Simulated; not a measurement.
**Calculated with an electronic-structure code: SrHfO₃, settings compared**

The input file (plane waves):

```yaml
crystal:
  lattice:
    - [4.121432, 0.0, 0.0]
    - [0.0, 4.121432, 0.0]
    - [0.0, 0.0, 4.121432]
  atoms:
    - { symbol: Sr, position: [0.0, 0.0, 0.0] }
    - { symbol: Hf, position: [0.5, 0.5, 0.5] }
    - { symbol: O, position: [0.5, 0.5, 0.0] }
    - { symbol: O, position: [0.0, 0.5, 0.5] }
    - { symbol: O, position: [0.5, 0.0, 0.5] }
  symmetry: { tolerance: 0.0003 }
kpoints:
  mp_grid: { grid: [5, 5, 5], shift: [0, 0, 0] }
magnetization:
  spin_polarized: false
scf:
  occupations: { method: fermi_dirac, width: 0.0933 }
hamiltonian:
  pseudopotentials: { kind: paw }
  xc: r2scan
basis:
  ecutwfc: 500
output:
  forces: true
  stress: true
  eigenvalues: true
```

Launch command:

```bash
dft run input.yaml --threads 1 --pin off --max-ram 2560MiB --backend cpu --events-out ev --progress --plain --runs-dir out
```

Origin of the cell: a database entry, scaled a little.

Output of this run (shortened):

```
SCF iter   1: F=—  HF=-21004.096043 eV  Δρ=9.09e-3  dr2=5.99e-2  dr2_τ=2.43e-1
SCF iter   2: F=—  HF=-21004.197743 eV  Δρ=4.52e-3  dr2=8.26e-3  dr2_τ=2.32e-3  defer=13
SCF iter   3: F=—  HF=-21004.197092 eV  Δρ=2.73e-3  dr2=2.55e-3  dr2_τ=3.70e-4  defer=13
SCF iter   4: F=—  HF=-21004.196877 eV  Δρ=6.01e-4  dr2=3.11e-4  dr2_τ=6.79e-5  defer=13
SCF iter   5: F=—  HF=-21004.196816 eV  Δρ=2.26e-4  dr2=1.89e-5  dr2_τ=2.70e-6  defer=13
SCF iter   6: F=—  HF=-21004.196828 eV  Δρ=5.53e-5  dr2=1.52e-6  dr2_τ=2.90e-7  defer=13
SCF iter   7: F=-21004.196828 eV  HF=-21004.196828 eV  Δρ=9.26e-6  dr2=3.25e-8  dr2_τ=6.00e-9
SCF 1 converged in 7 iterations: F = -21004.196828 eV  dr2 = 3.25e-8
SCF converged after 7 iterations
Free energy (F): -21004.196828 eV
Harris-Foulkes:  -21004.196828 eV  (|F-HF|=2.14e-8)
Internal energy: -21004.196828 eV  (E = F + TS)
E sigma→0 (E₀):  -21004.196828 eV
Fermi energy:    12.784375 eV
--- Per-component energies (eV) ---
  E_band       = -164.225663
  E_kinetic    = 1198.030166
  E_local      = -8275.688519  (includes V_loc(G=0)·N_el)
  E_nonlocal   = -903.161152
  E_hartree    = 3648.189557
  E_xc         = -669.903095
  E_vxc        = -791.831112  (∫ρ·V_xc dr)
  E_paw        = -10148.677661  (= ΣΔE_a)
  E_vpaw       = 1267.582126  (= ΣTr[D̂ρ^β])
  E_aug_tail   = 0.003158  (compensation charges beyond the density's cutoff)
  E_vtau       = 44.453189  (kinetic-family band-sum trace: ∫τ·v_τ [+ j·A + Jᵃ·Aᵃ] dr)
  E_ewald      = -5853.068943
  E_core_change = 0.079663  (= ΣΔE_core)
  E_smearing   = -0.000000  (= −TS)
  Σ components = -21004.196828   (vs F -21004.196828, Δ=0.00e0)
--- Forces (eV/Å), atoms counted from 1 ---
  atom   1  Sr    -0.000000    -0.000000     0.000000
  atom   2  Hf    -0.000000     0.000000     0.000000
  atom   3  O      0.000000    -0.000000     0.000000
  atom   4  O      0.000000    -0.000000    -0.000000
  atom   5  O      0.000000    -0.000000    -0.000000
  max |Σ_I F_I| component: 0.0 eV/Å
--- Stress (GPa, compression-positive) ---
       -0.415082      -0.000000      -0.000000
        0.000000      -0.415082       0.000000
        0.000000       0.000000      -0.415082
  P = ⅓ Tr σ = -0.4151 GPa (-4.151 kbar)
```

The same input was run again with these changes:

1. `hamiltonian.pseudopotentials` { kind: paw } → { kind: paw, source: jth }; `basis.ecutrho_ratio` default → 9
2. `scf.convergence.dr2_threshold` default → 1.0e-06; `scf.occupations.method` fermi_dirac → cold; `scf.occupations.width` 0.0933 → 0.001
3. `scf.mixing.algorithm` default → anderson; `scf.mixing.beta` default → 0.2; `scf.mixing.ndim` default → 16
4. `magnetization` { spin_polarized: false } → { spin_polarized: true, spin_orbit: true }; `hamiltonian.pseudopotentials` { kind: paw } → { kind: nc }; `scf.max_iter` default → 80; typed moments: none

| run | end | SCF iterations | P (GPa) | max force component (eV/Å) | gap on mesh (eV) | moment (μB) | ΔE(σ→0) (meV/atom) |
| --- | --- | --- | --- | --- | --- | --- | --- |
| base | converged | 7 | -0.42 | 0.000 | 4.47 | – | 0 |
| 1 | converged | 7 | -1.63 | 0.000 | 4.45 | – | – |
| 2 | converged | 7 | -0.42 | 0.000 | 4.47 | – | 0.00 |
| 3 | converged | 9 | -0.42 | 0.000 | 4.47 | – | 0.00 |
| 4 | input refused | 0 | – | – | – | – | – |

Energies are compared only where functional, datasets, charge and starting cell are the same.

Caveats of the base run: no spin-orbit coupling, though heavy elements are present.

Run 1: the cutoff lies below the datasets' advice.
Run 2: the SCF threshold is loose for forces.

Time of the base run: 2.7 s on 1 thread of Intel(R) Xeon(R) 6975P-C (Granite Rapids), on a shared host, peak memory 0.53 GiB, from the program's own first density.
